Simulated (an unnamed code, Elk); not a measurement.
## EuTe: levels along high-symmetry lines

```xyz
2
Lattice="0.0000 3.2920 3.2920 3.2920 0.0000 3.2920 3.2920 3.2920 0.0000" Properties=species:S:1:pos:R:3 pbc="T T T"
Eu    0.0000    0.0000    0.0000
Te    3.2920    3.2920    3.2920
```

Atom numbers follow the list: Eu1, Te2.

The conventional cell has a = 6.584 Å, b = 6.584 Å, c = 6.584 Å, α = 90.00°, β = 90.00°, γ = 90.00°. Eu (atom 1) is surrounded by 6 Te at 3.29 Å. Te (atom 2) is surrounded by 6 Eu at 3.29 Å.

The cell is COD entry 9008635, as deposited and not checked against the literature; nothing was relaxed.

Semilocal functionals without a Hubbard term describe localised f shells poorly; where the shell is localised, the real material differs.

Runs of this kind can end on a higher state of the open shell or of the magnetic order, so this needn't be the ground state of the method.

No spin–orbit coupling, which matters for the heavy atoms here.

All numbers below come from Elk 11.2.3 with local patches, DFT, PBE, all-electron APW+lo, Dirac cores, scalar-relativistic bands.

Settings: a Γ-centred 8×8×8 k mesh, Fermi–Dirac smearing of 0.0544 eV, R·Kmax = 8 on the mean sphere radius, lmax = 10, spin-polarised from start moments Eu1 up, ending with a cell moment of 7.00 μB; the unnamed code's LAPW agrees with Elk's plain run of this crystal in finding no gap and within 0.2 μB a magnetic atom in the moment (where the two part, Elk's levels and gaps are left out).

Points in fractions of the reciprocal vectors of this cell: Γ (0, 0, 0), X (0.5, 0, 0.5), U (0.625, 0.25, 0.625), K (0.375, 0.375, 0.75), L (0.5, 0.5, 0.5), W (0.5, 0.25, 0.75). The path joins them by straight lines in the order Γ–X–U–K–Γ–L–W–X; legs that retrace an earlier one aren't tabulated. Energies are in eV from the Fermi level.

(1) Is there a gap?

(2) List the levels between -8 and 6 eV at the symmetry points.

Answers

(1) None at this level of theory (metallic, semimetallic, or a small gap that the functional closes).

(2) 
Γ spin-up: -1.68 (×3), -0.45, -0.37 (×3), 0.01 (×3), 1.20 (×3), 1.31, 1.81 (×2)
Γ spin-down: -1.43 (×3), 1.75, 1.90 (×3), 2.61 (×2), 3.90, 4.34 (×3), 4.50 (×3)
X spin-up: -3.43, -2.25 (×2), -0.44, -0.42, -0.41 (×2), -0.38, -0.28, -0.22 (×2), 2.17, 2.67, 3.89 (×2), 4.06
X spin-down: -3.23, -2.08 (×2), 0.27, 2.79, 3.60, 4.11, 4.14, 4.21 (×2), 4.31, 4.42 (×2), 5.11 (×3)
U spin-up: -3.34, -3.26, -2.52, -0.45, -0.43, -0.43, -0.41, -0.40, -0.38, -0.32, 0.97, 3.13, 3.42, 3.51, 3.83, 4.36
U spin-down: -3.15, -3.06, -2.36, 1.39, 3.72, 3.81, 3.95, 4.17, 4.25, 4.28, 4.31, 4.44, 4.71, 4.76, 4.91, 5.20
K spin-up: -3.34, -3.26, -2.52, -0.45, -0.43, -0.43, -0.41, -0.40, -0.38, -0.32, 0.97, 3.13, 3.42, 3.51, 3.83, 4.36
K spin-down: -3.15, -3.06, -2.36, 1.39, 3.72, 3.81, 3.95, 4.17, 4.25, 4.28, 4.31, 4.44, 4.71, 4.76, 4.91, 5.20
L spin-up: -4.51, -2.74 (×2), -0.46, -0.45 (×2), -0.40 (×2), -0.37, -0.37, 2.61, 3.09, 3.14 (×2), 5.49 (×2)
L spin-down: -4.30, -2.59 (×2), 2.56, 3.95 (×2), 3.99, 4.18 (×2), 4.22 (×2), 4.31, 4.35, 4.63
W spin-up: -3.15, -3.06 (×2), -0.44 (×2), -0.42 (×2), -0.40, -0.38, -0.35, 2.08 (×2), 2.55, 3.66, 3.90
W spin-down: -2.98, -2.87 (×2), 2.47 (×2), 3.29, 4.12, 4.17 (×2), 4.31, 4.34, 4.46 (×2), 4.80, 5.13

Wall time with 2 atoms in the input: unnamed code, 79 s on one thread (processor not recorded). Time covers all that its run computed. Some hosts were shared, and the unnamed code was a development build.
